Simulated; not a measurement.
Forms of NbTe2: one energy to predict

Theory: DFT PBE, scalar-relativistic, plane waves, PAW. Settings: cutoff 420 eV, Γ-centred meshes spaced at most about 0.3 Å⁻¹, and about 0.25 Å⁻¹ or finer for metals (2π included), Gaussian smearing. No spin polarisation.

Temperature and zero-point effects are left out. Rows are sorted by volume; energies count from the lowest form computed. Coordination counts Te atoms around Nb (those within 1.25 times the shortest such distance or 1.15 times the sum of covalent radii). The table shows 5 of 10 forms computed.

```csv
row,form,source,atoms,coordination,V (Å³/atom),gap on mesh (eV),ΔE (meV/atom)
1,P6/mmm,invented,6,Nb 6,25.8,0,689
2,"fluorite type, Fm-3m",invented,3,Nb 8,26.9,0,?
3,C2/m,COD,9,Nb 6,27.6,0,0
4,"rutile type, P4_2/mnm",invented,6,Nb 6,29.1,0,216
5,"beta-cristobalite type, Fd-3m",invented,6,Nb 4,73.0,0,620
```

The cell of row 2:

```
Nb Te
1.0
     0.00000    3.43120    3.43120
     3.43120    0.00000    3.43120
     3.43120    3.43120    0.00000
Nb Te
1 2
Direct
  0.00000 0.00000 0.00000
  0.25000 0.25000 0.25000
  0.75000 0.75000 0.75000
```

Problem. Estimate the missing energy, and say where the row ranks.

Solution. 0.50 eV/atom, which puts it above row 4 and below row 5. Counting Te atoms around Nb, row 2 has Nb 8 and the lowest form (row 3) has Nb 6.

The lowest form is a structure that the Crystallography Open Database (COD) lists.

No dispersion correction is applied, so the spacing and binding between layers, chains or molecules are poorly described (C2/m), and this can change margins and order among such cells. These runs have no spin–orbit coupling, which can matter for Te. Cells relaxed within their symmetry can be saddle points. Some candidate types were left out of the draw beforehand, so a known form may be missing.
